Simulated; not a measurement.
## ⁹³Nb NMR of the central transition in NbPO5

Cell: an entry of the Crystallography Open Database (COD) (the cell was measured well above room temperature) whose atoms were relaxed with PBE, the cell held.

Space group P4/nmm:1 (No. 129); a = 6.4043, c = 4.1196 Å.

```
site  Wyckoff  site symmetry       x       y       z
  Nb       2c            4mm  0.5000  0.0000  0.7876
   P       2b           -4m2  0.5000  0.5000  0.5000
  O5       2c            4mm  0.5000  0.0000  0.2164
  O7       8i            .m.  0.0000  0.1940  0.2814
```

One atom of each set is listed.

Method: Kohn–Sham DFT, PBE, plane waves and PAW, scalar-relativistic, 420 eV cutoff, Γ-centred 4×4×6 k-points, Fermi–Dirac smearing 0.02 eV.

⁹³Nb has I = 9/2 and Q = -320.0 mb (Pyykkö 2018); at 16.4 T its Larmor frequency is ν₀ = 171.4 MHz (from the bare nuclear moment; shielding lowers the observed one by a per cent or two). Only the quadrupole interaction is simulated: positions count from each site's isotropic chemical shift, and J coupling is left out, as are shift anisotropy and dipolar coupling, which fast spinning averages.

(1) Simulate the second-order pattern (fast magic-angle spinning, Gaussian broadening 0.03 kHz) of site Nb (5 O at 1.77–1.98 Å).

Results:

(1) The calculation gives C_Q = -8.45 MHz and η = 0.00, so ν_Q = 0.352 MHz and the centre of gravity lies at -3.37 ppm (-0.578 kHz).

(offset (kHz), height): (-1.496, 0), (-1.437, 4), (-1.378, 6), (-1.319, 6), (-1.260, 7), (-1.201, 7), (-1.142, 7), (-1.083, 7), (-1.024, 8), (-0.965, 8), (-0.906, 84), (-0.847, 74), (-0.788, 54), (-0.729, 48), (-0.670, 45), (-0.611, 44), (-0.552, 44), (-0.493, 46), (-0.434, 48), (-0.375, 54), (-0.316, 65), (-0.256, 100), (-0.197, 90), (-0.138, 0)

An axis of threefold or higher order runs through Nb, so V_zz lies along it and η is zero.

At this cell the principal stresses reach 6 GPa in size with PBE, which can matter for small gradients. Without spin–orbit coupling (the program notes it for Nb) the gradients can shift by some per cent, and by up to a factor of two, as the program warns.

Timing: the run behind this (14 atoms in its input) needed 81 s (wall time) on one thread of Arm Neoverse V1. Launch command: `dft run input.yaml --threads 1 --pin off --max-ram 2560MiB --backend cpu --events-out ev --progress --plain --runs-dir out`. The host was shared, and the program was a development build.
